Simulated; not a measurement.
Molecular dynamics on a 2×2×1 supercell (16 atoms) of HCl (Cmc2_1), relaxed with r2SCAN+rVV10. Forces come from r2SCAN in a PAW code: a Nosé-Hoover thermostat at fixed volume, 600 K, steps of 1 fs. Classical nuclei, no spin polarisation; a few dozen steps show the first response, not equilibrium.

```yaml
crystal:
  lattice:
    - [5.7455155631, -4.8987716603, 0.0]
    - [5.7455155631, 4.8987716603, 0.0]
    - [0.0, 0.0, 5.1202465855]
  atoms:
    - { symbol: H, position: [0.4684033834, 0.0315966166, 0.17664094] }
    - { symbol: H, position: [0.0315966166, 0.4684033834, 0.67664094] }
    - { symbol: Cl, position: [0.3757627387, 0.1242372613, -0.00664094] }
    - { symbol: Cl, position: [0.1242372613, 0.3757627387, 0.49335906] }
    - { symbol: H, position: [0.4684033834, 0.5315966166, 0.17664094] }
    - { symbol: H, position: [0.0315966166, 0.9684033834, 0.67664094] }
    - { symbol: Cl, position: [0.3757627387, 0.6242372613, -0.00664094] }
    - { symbol: Cl, position: [0.1242372613, 0.8757627387, 0.49335906] }
    - { symbol: H, position: [0.9684033834, 0.0315966166, 0.17664094] }
    - { symbol: H, position: [0.5315966166, 0.4684033834, 0.67664094] }
    - { symbol: Cl, position: [0.8757627387, 0.1242372613, -0.00664094] }
    - { symbol: Cl, position: [0.6242372613, 0.3757627387, 0.49335906] }
    - { symbol: H, position: [0.9684033834, 0.5315966166, 0.17664094] }
    - { symbol: H, position: [0.5315966166, 0.9684033834, 0.67664094] }
    - { symbol: Cl, position: [0.8757627387, 0.6242372613, -0.00664094] }
    - { symbol: Cl, position: [0.6242372613, 0.8757627387, 0.49335906] }
kpoints:
  mp_grid: { grid: [2, 2, 4] }
hamiltonian:
  xc: r2scan
scf:
  occupations: { method: fermi_dirac, width: 0.052 }
md:
  ensemble: nvt_nose_hoover
  temperature: 600
  timestep: 1.0
  n_steps: 20
  initial_velocities: maxwell_boltzmann
  seed: 6147
```

Command: `dft run input.yaml --threads 4 --pin off --max-ram 3686MiB --backend cpu --events-out ev --progress --plain --runs-dir out`. Wall time 3.6 min on 4 threads of Arm Neoverse N1, with other jobs on the host; peak host memory 1.2 GiB.

| step | t (fs) | T (K) | free energy F from step 0 (meV/atom) | kinetic energy (meV/atom) | largest force (eV/Å) |
| --- | --- | --- | --- | --- | --- |
| 0 | 0 | 600 | 0.0 | 72.7 | 0.05 |
| 1 | 1 | 582 | 2.4 | 70.5 | 0.73 |
| 2 | 2 | 544 | 7.2 | 65.9 | 1.19 |
| 3 | 3 | 512 | 11.1 | 62.1 | 1.42 |
| 4 | 4 | 503 | 12.3 | 60.9 | 1.43 |
| 5 | 5 | 515 | 10.7 | 62.4 | 1.21 |
| 6 | 6 | 533 | 8.3 | 64.6 | 0.76 |
| 7 | 7 | 532 | 8.3 | 64.5 | 0.69 |
| 8 | 8 | 498 | 12.5 | 60.4 | 1.04 |
| 9 | 9 | 448 | 18.9 | 54.3 | 1.61 |
| 10 | 10 | 422 | 22.3 | 51.1 | 1.75 |
| 11 | 11 | 435 | 20.4 | 52.8 | 1.35 |
| 12 | 12 | 457 | 17.4 | 55.4 | 0.72 |
| 13 | 13 | 451 | 18.3 | 54.6 | 0.65 |
| 14 | 14 | 414 | 23.0 | 50.2 | 1.05 |
| 15 | 15 | 372 | 28.3 | 45.1 | 1.44 |
| 16 | 16 | 351 | 30.9 | 42.5 | 1.57 |
| 17 | 17 | 358 | 30.0 | 43.4 | 1.46 |
| 18 | 18 | 382 | 26.9 | 46.3 | 1.09 |
| 19 | 19 | 398 | 24.8 | 48.2 | 0.71 |
| 20 | 20 | 384 | 26.6 | 46.5 | 1.04 |

The temperature starts at 600 K, is lowest at step 16 (351 K, 16 fs) and ends at 384 K. The thermostat hasn't had time to restore it. The atoms start on their lattice sites with kinetic energy alone, so much of it first passes into potential energy. By the last step the atoms have moved 0.34 Å in the root mean square, the drift of the whole cell taken out, 0.73 Å at most.

Positions (Å) and forces (eV/Å) at step 20:
```
H    2.240  -1.823   1.075     0.183   0.051  -0.198
H    3.077   2.086   3.317     0.009   0.830   0.618
Cl   2.737  -1.193   0.057     0.006  -0.017   0.004
Cl   3.000   1.195   2.433    -0.128  -0.847  -0.586
H    6.143   0.466   1.014    -0.199  -0.014   0.010
H    5.505   4.441   3.441     0.105   0.122   0.186
Cl   5.856   1.249   0.011     0.094  -0.012  -0.090
Cl   5.794   3.604   2.499    -0.174  -0.054  -0.037
H    5.377  -4.348   0.977    -0.033  -0.340   0.365
H    6.118  -0.530   3.544    -0.192  -0.078  -0.340
Cl   5.657  -3.666  -0.064     0.075   0.379  -0.475
Cl   5.713  -1.129   2.457     0.187  -0.102   0.423
H    9.014  -2.366   0.467    -0.269   0.619   0.102
H    8.483   1.925   3.533     0.006   0.368   0.422
Cl   8.617  -1.187   0.040     0.290  -0.640  -0.097
Cl   8.590   1.130   2.538     0.041  -0.266  -0.307
```
